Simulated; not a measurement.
Density of states of Zr₃Si₂ (P4/mbm, a = 7.121 Å, b = 7.121 Å, c = 3.695 Å, α = 90.00°, β = 90.00°, γ = 90.00°), in states per eV and primitive cell, averaged over bins of 0.3 eV. The calculation used DFT PBE, scalar-relativistic, plane waves, PAW.

Cutoff 420 eV; k points 6×6×10 on the computed 10-atom cell (Γ-centred); Gaussian smearing, width 0.10 eV; no spin polarisation.

The cell is relaxed at this level. The states (both spins) are summed by tetrahedra on a 9×9×15 mesh at the self-consistent density. Energies are bin centres; the table starts no lower than −8 eV and ends at 6 eV, or lower where the solved bands end.

It is a metal at this level.

```tsv
E − E_F (eV)	total	Zr 4d	Si 3p	Zr 5s	Si 3s
-7.30	0.66	0.11	0.08	0.14	0.29
-7.00	3.32	0.66	0.37	0.47	1.69
-6.70	5.89	1.46	0.62	0.53	3.09
-6.40	2.96	0.83	0.31	0.17	1.57
-6.10	0.50	0.14	0.05	0.01	0.29
-5.80	0.00	0.00	0.00	0.00	0.00
-5.50	0.00	0.00	0.00	0.00	0.00
-5.20	0.00	0.00	0.00	0.00	0.00
-4.90	0.33	0.07	0.17	0.07	0.00
-4.60	2.70	0.67	1.33	0.50	0.06
-4.30	3.87	1.03	1.91	0.64	0.11
-4.00	4.67	1.27	2.37	0.71	0.11
-3.70	2.24	0.74	1.09	0.28	0.05
-3.40	5.43	1.80	2.63	0.57	0.22
-3.10	5.29	1.80	2.68	0.42	0.21
-2.80	6.72	2.55	3.35	0.45	0.17
-2.50	9.03	3.41	4.68	0.50	0.15
-2.20	7.32	3.35	3.42	0.24	0.08
-1.90	9.54	4.83	4.01	0.31	0.10
-1.60	7.95	4.62	2.77	0.27	0.05
-1.30	6.12	4.19	1.41	0.29	0.03
-1.00	12.74	9.92	1.69	0.62	0.07
-0.70	7.80	6.29	0.93	0.24	0.07
-0.40	7.01	5.93	0.58	0.17	0.04
-0.10	9.33	7.61	0.77	0.41	0.04
0.20	5.69	4.67	0.40	0.22	0.04
0.50	3.74	2.97	0.36	0.10	0.04
0.80	2.45	2.02	0.23	0.03	0.02
1.10	4.01	3.40	0.33	0.05	0.03
1.40	6.76	5.68	0.57	0.11	0.06
1.70	7.35	6.13	0.54	0.14	0.11
2.00	7.39	6.08	0.52	0.19	0.15
2.30	6.60	5.39	0.47	0.21	0.16
2.60	7.59	6.09	0.63	0.23	0.23
2.90	10.33	8.31	0.87	0.33	0.28
3.20	12.53	10.12	0.98	0.40	0.36
3.50	13.26	10.73	0.99	0.50	0.40
3.80	11.58	9.56	0.87	0.45	0.29
4.10	13.32	9.18	1.41	0.74	1.22
4.40	7.27	4.69	0.97	0.29	0.78
4.70	6.24	3.75	1.25	0.23	0.50
5.00	7.46	4.44	1.57	0.36	0.50
5.30	5.44	2.98	1.26	0.33	0.27
```

The columns after the total are the main Löwdin projections on the occupied valence shells of the potentials; 2 others are left out. The rest of the total lies in those, in shells that are empty in the free atom, which aren't projected, and between the atoms.

Whether Zr3Si2 exists in this form wasn't checked.

Cost: 1 run of about 4.4 core-minutes, on Arm Neoverse V1 (shared hosts).